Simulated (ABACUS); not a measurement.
# SnPt in ABACUS: the effect of pseudo set

SnPt:

```
Pt Sn
1.0
     4.10140    0.00000    0.00000
    -2.05070    3.55192    0.00000
     0.00000    0.00000    5.44050
Pt Sn
2 2
Direct
  0.00000 0.00000 0.50000
  0.00000 0.00000 0.00000
  0.66667 0.33333 0.75000
  0.33333 0.66667 0.25000
```

Alike in all runs:

| Property | Result |
| --- | --- |
| Program | ABACUS 3.10.1 |
| Task | single point |
| Functional | PBE |
| Basis | plane waves |
| k mesh | 6 × 6 × 4 |
| Occupations | fermi-dirac, width 0.05 eV |
| Spin | no spin polarisation |

**Question.** One run gave: pressure 7.0 GPa. Which pseudo set did it use?
A. PseudoDojo NC SR 0.5 PBE stringent
B. SPMS ONCV 1.0 PBE
C. unnamed-code NC PBE
D. GBRV ultrasoft 1.5 PBE
E. SG15 ONCV 1.2 PBE

**Answer.** D.

```tsv
pseudo set	cutoff	pressure (GPa)
unnamed-code NC PBE	1143 eV	7.8
GBRV ultrasoft 1.5 PBE	544 eV	7.0
PseudoDojo NC SR 0.4.1 PBE standard	1143 eV	8.0
PseudoDojo NC SR 0.5 PBE stringent	1401 eV	7.7
SG15 ONCV 1.2 PBE	1143 eV	7.9
SPMS ONCV 1.0 PBE	1143 eV	7.9
```

Caveats: there are fewer bands than atomic start orbitals, so a level may be missed at k points of high symmetry (some runs).

The runs don't all hold the same shells in valence.

Run times: 6 timed runs behind this (PBE single point; inputs of 4 atoms) took 52 s to 2.1 min of wall time each (median 70 s), on 4 MPI ranks of Intel Xeon Platinum 8259CL (Skylake/Cascade Lake). Launch command: `OMP_NUM_THREADS=1 mpirun -np 4 abacus > log`. The hosts were shared with other jobs.
